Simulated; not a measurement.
# Every step of a relaxation of TlCu2S2

DFT, PBE, PAW with the program's default frozen-core files, scalar-relativistic; a Γ-centred 12×12×12 k mesh, Fermi–Dirac smearing of 0.05 eV, no spin polarisation. The run relaxes cell and atoms at a target pressure of 0 GPa.

Command: `dft run input.yaml --threads 2 --pin off --max-ram 5120MiB --backend cpu --events-out ev --progress --plain --runs-dir out` It took 79 s on 2 threads of Intel(R) Xeon(R) Platinum 8259CL CPU @ 2.50GHz (Skylake/Cascade Lake) (shared host), peak memory 0.84 GiB.

PAW: frozen-core files, cutoff 420 eV; forces are relaxed below 0.005 eV/Å.

Each step lists its free energy a cell above the last geometry, the pressure, the cell vectors (Å), and Cartesian positions (Å) with forces (eV/Å).

The first step:

```
step 1  dF = 78.58 meV  P = -0.45 GPa
  cell -1.8885 1.8885 6.6895  1.8885 -1.8885 6.6895  1.8885 1.8885 -6.6895
  Tl 0.0000 0.0000 0.0000   0.0000 0.0000 0.0000
  Cu 0.0000 1.8885 3.3448   0.0000 0.0000 0.0000
  Cu 1.8885 0.0000 3.3448   0.0000 0.0000 0.0000
  S 0.0000 0.0000 4.8165   0.0000 0.0000 -0.7228
  S 0.0000 0.0000 8.5626   0.0000 0.0000 0.7228
```

Spin–orbit coupling is left out, which matters for the heavy atoms.

Q: Where does the relaxation end, and by which steps?

A: After 4 geometries, with conventional a, b, c = 3.795, 3.795, 13.763 Å, at 19.824 Å³/atom (+3.86 % against the start) in space group I4/mmm, with a shortest distance of 2.354 Å. The further steps:
```
step 2  dF = 10.22 meV  P = -0.68 GPa
  cell -1.8980 1.8980 6.8471  1.8980 -1.8980 6.8471  1.8980 1.8980 -6.8471
  Tl 0.0000 0.0000 0.0000   0.0000 0.0000 0.0000
  Cu 0.0000 1.8980 3.4236   0.0000 0.0000 0.0000
  Cu 1.8980 0.0000 3.4236   0.0000 0.0000 0.0000
  S 0.0000 0.0000 4.8479   0.0000 0.0000 -0.2973
  S 0.0000 0.0000 8.8464   0.0000 0.0000 0.2973
step 3  dF = 0.10 meV  P = 0.11 GPa
  cell -1.8965 1.8965 6.8867  1.8965 -1.8965 6.8867  1.8965 1.8965 -6.8867
  Tl 0.0000 0.0000 0.0000   0.0000 0.0000 0.0000
  Cu 0.0000 1.8965 3.4434   0.0000 0.0000 0.0000
  Cu 1.8965 0.0000 3.4434   0.0000 0.0000 0.0000
  S 0.0000 0.0000 4.8349   0.0000 0.0000 0.0234
  S 0.0000 0.0000 8.9386   0.0000 0.0000 -0.0234
step 4  dF = 0.00 meV  P = 0.01 GPa
  cell -1.8976 1.8976 6.8813  1.8976 -1.8976 6.8813  1.8976 1.8976 -6.8813
  Tl 0.0000 0.0000 0.0000   0.0000 0.0000 0.0000
  Cu 0.0000 1.8976 3.4407   0.0000 0.0000 0.0000
  Cu 1.8976 0.0000 3.4407   0.0000 0.0000 0.0000
  S 0.0000 0.0000 4.8338   0.0000 0.0000 -0.0026
  S 0.0000 0.0000 8.9289   0.0000 0.0000 0.0026
step 5  dF = -1.07 meV  P = 0.00 GPa  (same geometry on a basis chosen anew; earlier energies don't compare to the last digit)
  cell -1.8976 1.8976 6.8813  1.8976 -1.8976 6.8813  1.8976 1.8976 -6.8813
  Tl 0.0000 0.0000 0.0000   0.0000 0.0000 0.0000
  Cu 0.0000 1.8976 3.4407   0.0000 0.0000 0.0000
  Cu 1.8976 0.0000 3.4407   0.0000 0.0000 0.0000
  S 0.0000 0.0000 4.8338   0.0000 0.0000 -0.0028
  S 0.0000 0.0000 8.9289   0.0000 0.0000 0.0028
```
